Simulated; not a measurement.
Level of theory: DFT PBE, scalar-relativistic, plane waves, PAW. All cells share a 420 eV cutoff and Γ-centred k meshes spaced at most 0.3 Å⁻¹ (0.19 for metals, 2π included).

Temperature and zero-point effects are left out. Larger cells and other orderings weren't all tried, so the list isn't exhaustive. No run is spin-polarised.

Q: Which of these relaxed structures of CaO is the lowest in energy?
A.

```
Ca O
1.0
     4.00437    0.00000    0.00000
    -2.00218    3.46788    0.00000
     0.00000    0.00000    4.80798
Ca O
2 2
Direct
  0.33333 0.66667 0.75000
  0.66667 0.33333 0.25000
  0.33333 0.66667 0.25000
  0.66667 0.33333 0.75000
```

B.

```
Ca O
1.0
     0.00000    2.41564    2.41564
     2.41564    0.00000    2.41564
     2.41564    2.41564    0.00000
Ca O
1 1
Direct
  0.00000 0.00000 0.00000
  0.50000 0.50000 0.50000
```

A: B. The Fm-3m (No. 225) one; the other lies 65 meV/atom higher.

Timing: 13 of the runs behind this took 1.4 to 87 s of wall time each (median 5.2 s), on 1 to 4 threads of various Arm Neoverse processors (where recorded). Some hosts were shared, and the program was a development build.
